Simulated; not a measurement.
MgNi3C:

```
Ni Mg C
1.0
     3.80890    0.00000    0.00000
     0.00000    3.80890    0.00000
     0.00000    0.00000    3.80890
Ni Mg C
3 1 1
Direct
  0.50000 0.50000 0.00000
  0.50000 0.00000 0.50000
  0.00000 0.50000 0.50000
  0.00000 0.00000 0.00000
  0.50000 0.50000 0.50000
```

Base run:

```yaml
Program: an electronic-structure code
Functional: PBEsol
Potentials_or_basis: built-in PAW
Cutoff: "420 eV (not typed: the program's choice for these potentials)"
k_mesh: 6 × 6 × 6
Occupations: fermi-dirac, width 0.05 eV
Spin: collinear spin, ferromagnetic start
Starting_moments: "[0.2666666667, 0.2666666667, 0.2666666667, 0.0, 0.0] μB"
Fixed_moment: 0.8 μB
```

Its results: pressure -5.1 GPa; site moments Ni +0.23; Mg -0.00; C +0.06 μB.

The run is repeated on the same cell with these changes: fixed moment from 0.8 μB to 6 μB; moments at the start from [0.27, 0.27, 0.27, 0.0, 0.0] to [2.0, 2.0, 2.0, 0.0, 0.0]. What comes out?

Pressure 19.6 GPa; site moments Ni +1.35; Mg +0.24; C +0.45 μB.

Caveats: the total moment is fixed, so each spin has its own Fermi level; the PAW data sets come from PBE, with cores solved anew for the run's functional, which leaves a small shift of forces and pressure; the thresholds are loose for stress.

Of two timed runs behind this (PBEsol single point; inputs of 5 atoms), the shorter needed 1.3 s of wall time and the longer 1.6 s, on 2 threads of AMD EPYC 9R45 (Zen 5). Launch command: `dft run input.yaml --threads 2 --pin off --max-ram 5632MiB --backend cpu --events-out ev --progress --plain --runs-dir out`. The hosts were shared with other jobs. The program was a development build.
